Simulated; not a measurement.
LuAs:

```
Lu As
1.0
     0.00000    2.83819    2.83819
     2.83819    0.00000    2.83819
     2.83819    2.83819    0.00000
Lu As
1 1
Direct
  0.50000 0.50000 0.50000
  0.00000 0.00000 0.00000
```

The cell is a database's computed one.

Base run:

* Program: an electronic-structure code
* Functional: PBEsol
* Potentials or basis: all-electron LAPW, scalar-relativistic
* Cutoff: 244 eV (chosen from the basis error)
* Basis error allowed: 0.001 eV/atom
* k mesh: 8 × 8 × 8
* Occupations: fermi-dirac, width 0.05 eV
* Spin: no spin polarisation

Its results: pressure -2.8 GPa.

Q: The run is repeated on the same cell with these changes: functional from PBEsol to RPBE. What comes out?

A: Pressure 3.3 GPa.

RPBE binds less tightly than PBEsol, so the same cell stands under more pressure.

Time and hardware: of two timed runs behind this, the shorter needed 9.7 s of wall time and the longer 12 s, on one thread of Arm Neoverse V1 or Intel Xeon Platinum 8488C (Sapphire Rapids). Shared hosts; development build.
